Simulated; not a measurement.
This is a single-point calculation with a PAW code on LaN (P6_3mc) from a database of computed structures; the level of theory is HSE06. The cell was relaxed with r2SCAN and then strained (epitaxial +2.13 % in the xy plane, free normal strain -3.96 %), with the atoms relaxed again with r2SCAN; k points keep the names of the unstrained zone.

```yaml
crystal:
  lattice:
    - [4.2433457958, 0.0, 0.0]
    - [-2.1216728979, 3.6748452562, 0.0]
    - [0.0, 0.0, 5.6348315722]
  atoms:
    - { symbol: La, position: [0.3333333333, 0.6666666667, 0.9855737236] }
    - { symbol: La, position: [0.6666666667, 0.3333333333, 0.4855737236] }
    - { symbol: "N", position: [0.3333333333, 0.6666666667, 0.4244262764] }
    - { symbol: "N", position: [0.6666666667, 0.3333333333, 0.9244262764] }
kpoints:
  mp_grid: { grid: [6, 6, 4] }
  band_path:
    path:
      - [0.0, 0.0, 0.0]
      - [0.5, 0.0, 0.0]
      - [0.3333333333, 0.3333333333, 0.0]
      - [0.0, 0.0, 0.5]
      - [0.5, 0.0, 0.5]
      - [0.3333333333, 0.3333333333, 0.5]
    npoints: 1
hamiltonian:
  xc: hse06
scf:
  occupations: { method: fixed }
  n_extra_bands: 5
output:
  forces: true
  stress: true
  eigenvalues: true
```

Some lines of the output have been replaced by numbered gaps.
```
scf.n_extra_bands = 5 over 16 filled bands (N_el = 32.0): the run solves 21 bands
Pseudopotential: La, paw, valence charge 11, recommended cutoff 420 eV (normal)
Pseudopotential: N, paw, valence charge 5, recommended cutoff 420 eV (normal)
Functional definition: HSE06
Crystal: 4 atoms, lattice volume = 87.868 Å³
[1]
Symmetry: 12 space group operations
Space group: P63mc (ITA 186)
k-points: 21 of 144 (time reversal used)
[warm-up without exact exchange]
SCF 1 stopped early in 4 iterations: F = -13273.319639 eV  dr2 = 5.77e-5
[exact exchange on]
Exchange kernel: α = 0.2500, screened, ω = 0.2079 Å⁻¹, Wigner–Seitz truncation, v(0) = 1046.7452 eV·Å³, q-mesh 6×6×4
SCF 2 stopped early in 8 iterations: F = -13282.113295 eV  dr2 = 7.47e-7
hybrid outer 1: dexx = +2.876e-2 eV, tail = 5.56e-5 eV
SCF 3 converged in 7 iterations: F = -13282.112345 eV  dr2 = 3.14e-10
hybrid outer 2: dexx = +1.792e-6 eV, tail = 2.09e-8 eV, Δε = 4.77e-3 eV, ΔF = 5.62e-3 eV/Å
Free energy (F): -13282.112345 eV
[2]
--- Forces (eV/Å), atoms counted from 1 ---
[3]
--- Stress (GPa, compression-positive) ---
       -2.625784       0.000000       0.000000
        0.000000      -2.625784       0.000000
        0.000000       0.000000      -1.034555
  P = ⅓ Tr σ = -2.0954 GPa (-20.954 kbar)
--- Band table (eV; the first three rows and the last of 21) ---
[4]
```

The rows of the band table are 0: (0, 0, 0) = Γ, 1: (0, 0, 1/4), 2: (0, 0, -1/2) = A, 20: (1/3, 1/3, -1/2) = H.

Question: What stood in the gaps? They hold the forces, the Fermi energy and the band table, cutoff and plane waves at Γ.

Answer:
```
[1]
Basis set: ecut = 420 eV, 1717 PW (Γ)
[2]
Fermi energy:    8.891180 eV
[3]
  atom   1  La      0.00000      0.00000      0.04289
  atom   2  La      0.00000      0.00000      0.04289
  atom   3  N       0.00000      0.00000    -0.04278
  atom   4  N       0.00000      0.00000    -0.04278
[4]
  k-point 0: bands = […, 6.4793, 6.4793, 7.1444, 7.1444, 7.9016, 8.6635, 11.1751, 12.6520, 12.6520, 14.0205, …]
  k-point 1: bands = […, 6.5077, 6.5077, 6.9746, 6.9746, 7.1994, 7.8847, 11.6716, 13.1717, 13.1717, 13.4944, …]
  k-point 2: bands = […, 6.6737, 6.6737, 6.6737, 6.6737, 6.9260, 6.9260, 12.5088, 12.5088, 14.2885, 14.2885, …]
  k-point 20: bands = […, 6.4361, 6.4361, 7.3658, 7.3658, 8.3250, 8.3250, 11.7818, 11.7818, 13.8782, 13.8782, …]
```
The trailing digits, and the zero of the energies, depend on the potentials and thresholds.

With HSE06 the valence top lies at K and the conduction bottom at Γ, 2.28 eV higher; the smallest vertical gap, at K, is 2.34 eV. Edges are sought over the mesh and the listed points. With the atoms held, the mean pressure is -2.1 GPa (compression positive). (The program warns that its thresholds are loose for a hybrid's stress.) The largest force is 0.04 eV/Å.

Command: `dft run input.yaml --threads 4 --pin off --max-ram 3686MiB --backend cpu --events-out ev --progress --plain --runs-dir out`. It took 2.8 min on 4 threads of Arm Neoverse N1, on a shared host; peak host memory 2.1 GiB.

(Simulation; spin polarisation is off.)

Spin-orbit coupling is left out.

The meshes of the hybrids are coarse, so their gaps aren't converged to the digits shown.
